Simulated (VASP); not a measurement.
Runs of VASP 6.6.1 on CeBPt3. Symmetry: P4mm, No. 99, tetragonal system. Conventional cell: a = 4.004 Å, b = 4.004 Å, c = 5.075 Å, α = 90.00°, β = 90.00°, γ = 90.00°. Pt (site symmetry 2mm) is surrounded by 2 B at 2.16 Å. Pt (site symmetry 4mm) has 1 B at 2.23 Å as nearest neighbours. Ce (site symmetry 4mm) is surrounded by 12 Pt at 2.90 to 3.32 Å and 4 B at 3.26 Å. B (site symmetry 4mm) has 5 Pt at 2.16 to 2.23 Å as nearest neighbours. 

```csv
task,level,k mesh,smearing,pressure (GPa),moment (μB),largest force (eV/Å)
single point,PBE,7 × 7 × 5,gaussian 0.012 eV,3.4,(b),1.64
band structure,SCAN,5 × 5 × 4,fermi-dirac 0.05 eV,-4.0,0.73,1.66
band structure,rSCAN,5 × 5 × 4,fermi-dirac 0.05 eV,1.7,0.78,1.58
band structure,r2SCAN,5 × 5 × 4,fermi-dirac 0.05 eV,1.0,0.10,(a)
```

Alike in all rows: potentials or basis VASP PAW PBE potentials, release 64 (Pt, Ce, B); spin collinear, ferromagnetic start; cell as given; cutoff (eV) 520.

Estimate the missing entries.

(a) 1.62; (b) 0.71.

Caveats: the magnetic or orbital state may not be the lowest; the PAW data sets were made with another functional, which shifts forces and pressure a little (some runs); forces of over 1 eV/Å show positions far from the minimum, so gaps and moduli don't describe the material at rest (some runs).

Wall time of the runs with 5 atoms in the input: PBE single point, 2.8 min; rSCAN band structure, 18 min; r2SCAN band structure, 22 min; SCAN band structure, 23 min. They ran on one MPI rank of Intel Xeon Platinum 8488C (Sapphire Rapids). Launch command: `mpirun -np 1 vasp_std > vasp.out`. The times give a sense of scale, and aren't a controlled comparison. The hosts were shared with other jobs.
